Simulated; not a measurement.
The cell is Hg3AsS4Cl (P6_3mc) from a database of computed structures; cell and atoms were relaxed with r2SCAN+rVV10. Space group P6_3mc (No. 186), hexagonal; a = 7.485 Å, c = 8.936 Å in the conventional setting, 24.09 Å³ an atom. Hg has 3 S at 2.46–2.54 Å and 2 Cl at 2.95–3.29 Å; As has 3 S at 2.28 Å; S has 3 Hg at 2.46 Å; S has 1 As at 2.28 Å and 2 Hg at 2.54 Å; Cl has 6 Hg at 2.95–3.29 Å.

```
CELL_PARAMETERS angstrom
7.48524 0.00000 0.00000
-3.74262 6.48241 0.00000
0.00000 0.00000 8.93616
ATOMIC_POSITIONS crystal
Hg 0.49624 0.99248 0.24647
Hg 0.50376 0.00752 0.74647
Hg 0.99248 0.49624 0.74647
Hg 0.50376 0.49624 0.74647
Hg 0.49624 0.50376 0.24647
Hg 0.00752 0.50376 0.24647
As 0.00000 0.00000 0.22500
As 0.00000 0.00000 0.72500
S 0.33333 0.66667 0.10509
S 0.70372 0.85186 0.86321
S 0.85186 0.14814 0.36321
S 0.14814 0.29628 0.86321
S 0.29628 0.14814 0.36321
S 0.66667 0.33333 0.60509
S 0.14814 0.85186 0.86321
S 0.85186 0.70372 0.36321
Cl 0.66667 0.33333 0.02817
Cl 0.33333 0.66667 0.52817
```

The questions ask for values computed with a PAW code on this geometry. The values are computed, non-magnetic, and not measurements.

Given (6×6×4 mesh): The r2SCAN gap is indirect, 1.69 eV (K to Γ–A (0.54 of the way from Γ)), below the direct gap of 2.14 eV at Γ.

Problem. Estimate the gap with PBE+SOC on 6×6×4.

Solution. With PBE+SOC the valence top lies at K and the conduction bottom at Γ–A (0.54 of the way from Γ), 1.40 eV higher; the smallest vertical gap, at Γ, is 1.82 eV. The gap differs by -0.29 eV from r2SCAN's.

Problem. Estimate the gap with HSE06 on 3×3×2.

Solution. With HSE06 the valence top lies at K and the conduction bottom at Γ–A (0.54 of the way from Γ), 2.26 eV higher; the smallest vertical gap, at Γ, is 2.73 eV. The gap differs by +0.56 eV from r2SCAN's.

Problem. Estimate the gap with PBE0 on 3×3×2.

Solution. With PBE0 the valence top lies at K and the conduction bottom at Γ–A (0.54 of the way from Γ), 2.92 eV higher; the smallest vertical gap, at Γ, is 3.41 eV. The gap differs by +1.23 eV from r2SCAN's.

Only the levels marked +SOC include spin-orbit coupling.

Where an edge lies off the special points, it is a point of the mesh or the k point where a search put PBE's edge or least direct gap, reused for the other functionals, whose own edges may lie a little apart.

The meshes of the hybrids are coarse, so their gaps aren't converged to the digits shown.

PBE's own run along the path (1.40 eV) came before the search for the edges and missed one, so it isn't listed.

Timing: 7 timed runs behind this (inputs of 18 atoms) took 10 to 84 s of wall time each (median 34 s), on one NVIDIA H100 GPU, with 4 threads of AMD EPYC 7R13 (Zen 3). Of these: r2SCAN single point, 10 s; PBE band structure, 13 s; r2SCAN+rVV10 relaxation, 34 s; PBE0 single point, 75 s; HSE06 single point, 84 s. This isn't a like-for-like benchmark. The hosts were shared with other jobs. The program was a development build.
